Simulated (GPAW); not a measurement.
# TiNi (Pm-3m) in GPAW: a series of runs

The runs below take TiNi through band structure, with PBE, LDA, PBEsol.

Program: GPAW 26.7.0. These are calculated values, not measurements. Logs are shortened: lines on timing, memory, paths and dates and some standing lists are left out, and cuts for length are marked. The log counts tension as positive stress, the text compression.

### Step 1. The crystal as given

It takes space group Pm-3m (No. 221, cubic). The conventional cell has a = 2.988 Å, b = 2.988 Å, c = 2.988 Å, α = 90.00°, β = 90.00°, γ = 90.00°. Around Ni (site symmetry m-3m) lie 8 Ti at 2.59 Å. Ti (site symmetry m-3m) has 8 Ni at 2.59 Å as nearest neighbours.

The cell comes from a database or a generator and needn't be the stable form of this composition.

### Step 2. Band structure, PBE, collinear spin, ferromagnetic start

Input file run.py:

```python
from ase.dft.bandgap import bandgap
from ase.io import read, write
from ase.units import Bohr, GPa
from gpaw import GPAW, PW
from gpaw.elf import elf_from_dft_calculation

atoms = read('POSCAR')
atoms.set_initial_magnetic_moments([1.0, 1.0])

calc = GPAW(mode=PW(600),
            xc='PBE',
            kpts={'size': (9, 9, 9), 'gamma': True},
            occupations={'name': 'fermi-dirac', 'width': 0.05},
            nbands=27,
            convergence={'density': 1e-05, 'energy': 1e-05},
            maxiter=150,
            txt='gpaw.txt')
atoms.calc = calc
energy = atoms.get_potential_energy()
forces = atoms.get_forces()
stress = atoms.get_stress()
calc.write('gs.gpw')
write('result.traj', atoms)
print(f'Energy: {energy:.6f} eV')
print('Forces (eV/A):')
print(forces.round(4))
print('Stress (GPa):', (stress / GPa).round(3))
print('Moments:', calc.get_magnetic_moments().round(3))
print('Fermi level:', round(calc.get_fermi_level(), 4), 'eV')
print(f'Gap: {bandgap(calc)[0]:.4f} eV, direct: {bandgap(calc, direct=True)[0]:.4f} eV')

# fields on the real-space grid
write('density.cube', atoms, data=calc.get_pseudo_density() * Bohr**3)
write('potential.cube', atoms, data=calc.get_electrostatic_potential())
write('spin.cube', atoms, data=(calc.get_pseudo_density(spin=0) - calc.get_pseudo_density(spin=1)) * Bohr**3)
write('elf.cube', atoms, data=elf_from_dft_calculation(calc).data)

path = atoms.cell.bandpath('GXMGRX,MR', npoints=100, eps=1e-4)
bs_calc = calc.fixed_density(kpts=path, symmetry='off', nbands=38,
                             convergence={'bands': 'CBM+6.0', 'eigenstates': 1e-6}, txt='bands.txt')
bs = bs_calc.band_structure()
bs.write('bs.json')
print(f'Gap on the path: {bandgap(bs_calc)[0]:.4f} eV')
```

Input file POSCAR:

```
TiNi
1.0
    2.9880661300      0.0000000000      0.0000000000
    0.0000000000      2.9880661300      0.0000000000
    0.0000000000      0.0000000000      2.9880661300
Ni Ti
1 1
Direct
    0.0000000000      0.0000000000      0.0000000000
    0.5000000000      0.5000000000      0.5000000000
```

Potentials or basis: GPAW PAW data sets (gpaw-data 1.2.1), pw.

Launch:

```console
> OMP_NUM_THREADS=1 python run.py
```

gpaw.txt:

```text
__  _  _
 | _ |_)|_||  |
 |__||  | ||/\| - 26.7.0

Input parameters:
  mode=PW(ecut=600.0),
  convergence={'density': 1e-05, 'energy': 1e-05},
  kpts=MonkhorstPack(size=(9, 9, 9), gamma=True),
  maxiter=150,
  nbands=27,
  occupations=Occupations(name='fermi-dirac', width=0.05),
  xc=XC(name='PBE')

Diagonalizing LCAO Hamiltonian
Converting LCAO to pw mode
   .------.
  /|      |
 * |      |
 | |  Ti  |
 | .------.
 |/      /
 Ni-----*

Atoms  # Å, Bohr magnetons
|   | symbol |        x |        y |        z |    initial magnetic moments |
|---|--------|----------|----------|----------|-----------------------------|
| 0 |     Ni | 0.000000 | 0.000000 | 0.000000 | ( 0.0000,  0.0000,  1.0000) |
| 1 |     Ti | 1.494033 | 1.494033 | 1.494033 | ( 0.0000,  0.0000,  1.0000) |

Unit cell  # Å
| periodic |        x |        y |        z |  lengths |    angles |
|----------|----------|----------|----------|----------|-----------|
|      yes | 2.988066 | 0.000000 | 0.000000 | 2.988066 | 90.000000 |
|      yes | 0.000000 | 2.988066 | 0.000000 | 2.988066 | 90.000000 |
|      yes | 0.000000 | 0.000000 | 2.988066 | 2.988066 | 90.000000 |

Number of symmetries: 48
Symmetry operations  # r_c * U_cc + t_c -> r_c
|    | kind |            matrix            |
|----|------|------------------------------|
|  0 |  E   |  1, 0, 0,  0, 1, 0,  0, 0, 1 |
|  1 |  σ   |  1, 0, 0,  0, 1, 0,  0, 0,-1 |
|  2 |  σ   |  1, 0, 0,  0, 0, 1,  0, 1, 0 |
|  3 |  C4  |  1, 0, 0,  0, 0, 1,  0,-1, 0 |
|  4 |  C4  |  1, 0, 0,  0, 0,-1,  0, 1, 0 |
|  5 |  σ   |  1, 0, 0,  0, 0,-1,  0,-1, 0 |
|  6 |  σ   |  1, 0, 0,  0,-1, 0,  0, 0, 1 |
|  7 |  C2  |  1, 0, 0,  0,-1, 0,  0, 0,-1 |
|  8 |  σ   |  0, 1, 0,  1, 0, 0,  0, 0, 1 |
|  9 |  C2  |  0, 1, 0,  1, 0, 0,  0, 0,-1 |
| 10 |  C3  |  0, 1, 0,  0, 0, 1,  1, 0, 0 |
| 11 |  S6  |  0, 1, 0,  0, 0, 1, -1, 0, 0 |
| 12 |  S6  |  0, 1, 0,  0, 0,-1,  1, 0, 0 |
| 13 |  C3  |  0, 1, 0,  0, 0,-1, -1, 0, 0 |
| 14 |  C4  |  0, 1, 0, -1, 0, 0,  0, 0, 1 |
| 15 |  S4  |  0, 1, 0, -1, 0, 0,  0, 0,-1 |
| 16 |  C3  |  0, 0, 1,  1, 0, 0,  0, 1, 0 |
| 17 |  S6  |  0, 0, 1,  1, 0, 0,  0,-1, 0 |
| 18 |  σ   |  0, 0, 1,  0, 1, 0,  1, 0, 0 |
| 19 |  C4  |  0, 0, 1,  0, 1, 0, -1, 0, 0 |
| 20 |  C2  |  0, 0, 1,  0,-1, 0,  1, 0, 0 |
| 21 |  S4  |  0, 0, 1,  0,-1, 0, -1, 0, 0 |
| 22 |  S6  |  0, 0, 1, -1, 0, 0,  0, 1, 0 |
| 23 |  C3  |  0, 0, 1, -1, 0, 0,  0,-1, 0 |
| 24 |  S6  |  0, 0,-1,  1, 0, 0,  0, 1, 0 |
| 25 |  C3  |  0, 0,-1,  1, 0, 0,  0,-1, 0 |
| 26 |  C4  |  0, 0,-1,  0, 1, 0,  1, 0, 0 |
| 27 |  σ   |  0, 0,-1,  0, 1, 0, -1, 0, 0 |
| 28 |  S4  |  0, 0,-1,  0,-1, 0,  1, 0, 0 |
| 29 |  C2  |  0, 0,-1,  0,-1, 0, -1, 0, 0 |
| 30 |  C3  |  0, 0,-1, -1, 0, 0,  0, 1, 0 |
| 31 |  S6  |  0, 0,-1, -1, 0, 0,  0,-1, 0 |
| 32 |  C4  |  0,-1, 0,  1, 0, 0,  0, 0, 1 |
| 33 |  S4  |  0,-1, 0,  1, 0, 0,  0, 0,-1 |
| 34 |  S6  |  0,-1, 0,  0, 0, 1,  1, 0, 0 |
| 35 |  C3  |  0,-1, 0,  0, 0, 1, -1, 0, 0 |
| 36 |  C3  |  0,-1, 0,  0, 0,-1,  1, 0, 0 |
| 37 |  S6  |  0,-1, 0,  0, 0,-1, -1, 0, 0 |
| 38 |  σ   |  0,-1, 0, -1, 0, 0,  0, 0, 1 |
| 39 |  C2  |  0,-1, 0, -1, 0, 0,  0, 0,-1 |
| 40 |  σ   | -1, 0, 0,  0, 1, 0,  0, 0, 1 |
| 41 |  C2  | -1, 0, 0,  0, 1, 0,  0, 0,-1 |
| 42 |  C2  | -1, 0, 0,  0, 0, 1,  0, 1, 0 |
| 43 |  S4  | -1, 0, 0,  0, 0, 1,  0,-1, 0 |
| 44 |  S4  | -1, 0, 0,  0, 0,-1,  0, 1, 0 |
| 45 |  C2  | -1, 0, 0,  0, 0,-1,  0,-1, 0 |
| 46 |  C2  | -1, 0, 0,  0,-1, 0,  0, 0, 1 |
| 47 |  i   | -1, 0, 0,  0,-1, 0,  0, 0,-1 |

BZ-sampling:
  Number of BZ points: 729
  Number of IBZ points: 35

  Monkhorst-Pack size: [9, 9, 9]
  Monkhorst-Pack shift: [0, 0, 0]

K-points  # in reciprocal-cell coordinates
|     |                                coordinates |     weight |
|-----|--------------------------------------------|------------|
|   0 | (  0.00000000,   0.00000000,   0.00000000) | 0.00137174 |
|   1 | (  0.11111111,   0.00000000,   0.00000000) | 0.00823045 |
|   2 | (  0.11111111,   0.11111111,   0.00000000) | 0.01646091 |
|   3 | (  0.11111111,   0.11111111,   0.11111111) | 0.01097394 |
|   4 | (  0.22222222,   0.00000000,   0.00000000) | 0.00823045 |
|   5 | (  0.22222222,   0.11111111,   0.00000000) | 0.03292181 |
|   6 | (  0.22222222,   0.11111111,   0.11111111) | 0.03292181 |
|   7 | (  0.22222222,   0.22222222,   0.00000000) | 0.01646091 |
|   8 | (  0.22222222,   0.22222222,   0.11111111) | 0.03292181 |
|   9 | (  0.22222222,   0.22222222,   0.22222222) | 0.01097394 |
| ... |                                            |            |
|  34 | (  0.44444444,   0.44444444,   0.44444444) | 0.01097394 |

Plane wave coefficients: 905
Cutoff: 600.0 eV

Spin-components: 2 (collinear spins)
Bands:           27
Projectors:      12
Spin-degeneracy: 1
Datatype:        complex128

Parallelization:
  kpt:    1
  domain: 1
  band:   1

Density:
  Valence electrons: 28.0
  Components: 2
  Grid points: [18 18 18]
  Charge: 0.0  # |e|

Potential:
  Grid points: [18 18 18]

species:
  Ni:
    name:    Nickel
    Z:       28.0
    valence: 16
    core:    12
    charge:  0.0  # [|e|]
    compensation charges:
      type: gauss
      rc: 0.36  # [Å]
      lmax: 2
    cutoffs:
      filter: 2.14  # [Å]
      core: 1.98  # [Å]
    projectors
    | kind |    occ | energy [eV] | rcut [Å] |
    |------|--------|-------------|----------|
    |   4s |  2.000 |      -5.642 |    1.164 |
    |   3p |  6.000 |     -71.394 |    1.207 |
    |   4p |  0.000 |      -1.226 |    1.207 |
    |   3d |  8.000 |      -8.875 |    1.138 |
    |    s |        |      21.570 |    1.164 |
    |    d |        |      18.337 |    1.138 |

    Using partial waves for Ni as LCAO basis

  Ti:
    name:    Titanium
    Z:       22.0
    valence: 12
    core:    10
    charge:  0.0  # [|e|]
    compensation charges:
      type: gauss
      rc: 0.38  # [Å]
      lmax: 2
    cutoffs:
      filter: 2.23  # [Å]
      core: 1.02  # [Å]
    projectors
    | kind |    occ | energy [eV] | rcut [Å] |
    |------|--------|-------------|----------|
    |   3s |  2.000 |     -62.623 |    1.270 |
    |   4s |  2.000 |      -4.466 |    1.270 |
    |   3p |  6.000 |     -38.862 |    1.058 |
    |   4p |  0.000 |      -1.466 |    1.058 |
    |   3d |  2.000 |      -4.258 |    1.058 |
    |    d |        |      22.953 |    1.058 |

    Using partial waves for Ti as LCAO basis

Reference energy: -64592.012729  # eV

eigensolver:
  PPCG
  Converge bands: occupied
  niter=2

density mixing:
  MSR1-Mixer
  Pratt-step length: 0.05
  Maximum mixing coefficient: 0.75
  Old densities: 10
  SVD Regularization: 0.005
  Good broyden scale: 1.0
  Trust region scale: 1.0
  Backstep threshold: 4.0
  History deletion threshold: 6.0
  Fourier metric: weight=20.0, sigma=0.015

occupation numbers:
  Fermi-Dirac:
    width: 0.0500  # eV

poisson solver:
  ecut: 4800.0  # eV

xc functional:
  name: PBE with 2 nearest neighbor stencil

convergence criteria:
- Maximum integral of absolute [dens]ity change: 1e-05 electrons / valence electron
- Maximum [total energy] change in last 3 cyles: 1e-05 eV / valence electron
- Maximum integral of absolute [eigenst]ate change: 4e-08 eV^2 / valence electron
maximum number of iterations: 150

SCF iterations
|iter     | |      energy | eigst |  dens |  magmom |
|---------|-|-------------|-------|-------|---------|
|iter:   1| |  -15.524917 | +0.04 |       |  +2.0044|
|iter:   2| |  -14.893949 | -2.34 | -0.91 |  +1.9303|
|iter:   3| |  -14.535867 | -2.40 | -1.03 |  +1.6754|
|iter:   4| |  -14.613515 | -2.82 | -1.31 |  +1.3533|
|iter:   5| |  -14.634495 | -3.20 | -1.42 |  +1.0759|
|iter:   6| |  -14.668814 | -3.03 | -1.71 |  +0.6709|
|iter:   7| |  -14.671589 | -4.17 | -2.08 |  +0.4862|
|iter:   8| |  -14.674577 | -4.12 | -2.27 |  +0.2931|
|iter:   9| |  -14.675835 | -4.38 | -2.61 |  +0.2194|
|iter:  10| |  -14.676295 | -4.45 | -2.77 |  +0.1099|
|iter:  11| |  -14.676392 | -4.95 | -3.05 |  +0.0311|
|iter:  12| |  -14.676408c| -6.16 | -3.28 |  +0.0006|
|iter:  13| |  -14.676411c| -6.73 | -3.90 |  +0.0054|
|iter:  14| |  -14.676411c| -7.58c| -4.14 |  +0.0025|
|iter:  15| |  -14.676411c| -8.34c| -4.68 |  +0.0009|
|iter:  16| |  -14.676411c| -7.98c| -5.24c|  +0.0003|

Converged in 16 steps
Energy contributions relative to reference atoms: (reference = -64592.012729)

Energy contributions:
  Kinetic:          12.421299
  Coulomb:         -11.018350
  Zero:              0.158707
  External:          0.000000
  Xc:              -16.223772
  Entropy:          -0.028591
  Spinorbit:         0.000000
  ----------------------------
  Free energy:     -14.690706
  Extrapolated:    -14.676411

dipole moment: (-6.156008, -6.156008, -6.156008)  # |e|*Ang

Total magnetic moment: (0.000000, 0.000000, 0.000301)

Local magnetic moments
|        x |        y |        z |
|----------|----------|----------|
| 0.000000 | 0.000000 | 0.000122 |  # Ni   0
| 0.000000 | 0.000000 | 0.000119 |  # Ti   1

Fermi level: 9.425
Eigenvalues  # (at kpt = [0.000, 0.000, 0.000])
| band index |      eig [eV] | occ [0-1] |      eig [eV] | occ [0-1] |
|------------|---------------|-----------|---------------|-----------|
|          0 |       -54.567 |     1.000 |       -54.567 |     1.000 |
|        ... |               |           |               |           |
|          5 |       -23.844 |     1.000 |       -23.844 |     1.000 |
|          6 |       -23.844 |     1.000 |       -23.844 |     1.000 |
|          7 |         1.529 |     1.000 |         1.530 |     1.000 |
|          8 |         5.477 |     1.000 |         5.477 |     1.000 |
|          9 |         5.477 |     1.000 |         5.477 |     1.000 |
|         10 |         7.407 |     1.000 |         7.407 |     1.000 |
[... 8 lines left out ...]
|         19 |        18.025 |     0.000 |        18.025 |     0.000 |
|         20 |        18.025 |     0.000 |        18.025 |     0.000 |
|        ... |               |           |               |           |
|         26 |        30.472 |     0.000 |        30.472 |     0.000 |

No gap
No difference between direct/indirect transitions

Forces  # eV/Ang
|        x |        y |        z |
|----------|----------|----------|
| -0.00000 | -0.00000 | -0.00000 |  # Ni   0
| -0.00000 |  0.00000 |  0.00000 |  # Ti   1

Stress tensor  # eV/Ang^3
|         x |         y |         z |
|-----------|-----------|-----------|
| -0.025221 | -0.000000 |  0.000000 |
| -0.000000 | -0.025221 |  0.000000 |
|  0.000000 |  0.000000 | -0.025221 |

# Writing to gs.gpw (mode='')
```

It took 1.8 min on 1 thread of Arm Neoverse V1, shared host; peak memory 0.32 GiB.

What came out:

```yaml
Free_energy: -14.6907 eV
Pressure: 4.0 GPa
Band_gap_along_the_path: none (metal or under the smearing width)
Net_moment: 0.00 μB per cell
```

Levels at the corners of the path, in eV from the Fermi level:
Spin up:
| point | band 12 | band 13 | band 14 | band 15 | band 16 | band 17 |
| --- | --- | --- | --- | --- | --- | --- |
| Γ | -2.02 | -2.02 | 0.46 | 0.46 | 2.61 | 2.61 |
| X | -2.13 | -1.71 | -0.75 | -0.63 | 0.61 | 0.61 |
| M | -1.31 | -0.76 | 0.39 | 0.39 | 0.94 | 2.32 |
| Γ | -2.02 | -2.02 | 0.46 | 0.46 | 2.61 | 2.61 |
| R | -2.21 | -2.21 | -1.29 | -1.29 | 3.14 | 3.14 |
| X | -2.13 | -1.71 | -0.75 | -0.63 | 0.61 | 0.61 |
| M | -1.31 | -0.76 | 0.39 | 0.39 | 0.94 | 2.32 |
| R | -2.21 | -2.21 | -1.29 | -1.29 | 3.14 | 3.14 |
Spin down:
| point | band 12 | band 13 | band 14 | band 15 | band 16 | band 17 |
| --- | --- | --- | --- | --- | --- | --- |
| Γ | -2.02 | -2.02 | 0.46 | 0.46 | 2.61 | 2.61 |
| X | -2.13 | -1.71 | -0.75 | -0.63 | 0.61 | 0.61 |
| M | -1.31 | -0.76 | 0.39 | 0.39 | 0.94 | 2.32 |
| Γ | -2.02 | -2.02 | 0.46 | 0.46 | 2.61 | 2.61 |
| R | -2.21 | -2.21 | -1.29 | -1.29 | 3.14 | 3.14 |
| X | -2.13 | -1.71 | -0.75 | -0.63 | 0.61 | 0.61 |
| M | -1.31 | -0.76 | 0.39 | 0.39 | 0.94 | 2.32 |
| R | -2.21 | -2.21 | -1.29 | -1.29 | 3.14 | 3.14 |

Caveat: the stock nickel data set gives pressures a few GPa off other programs.

[end of part 1 of 2]
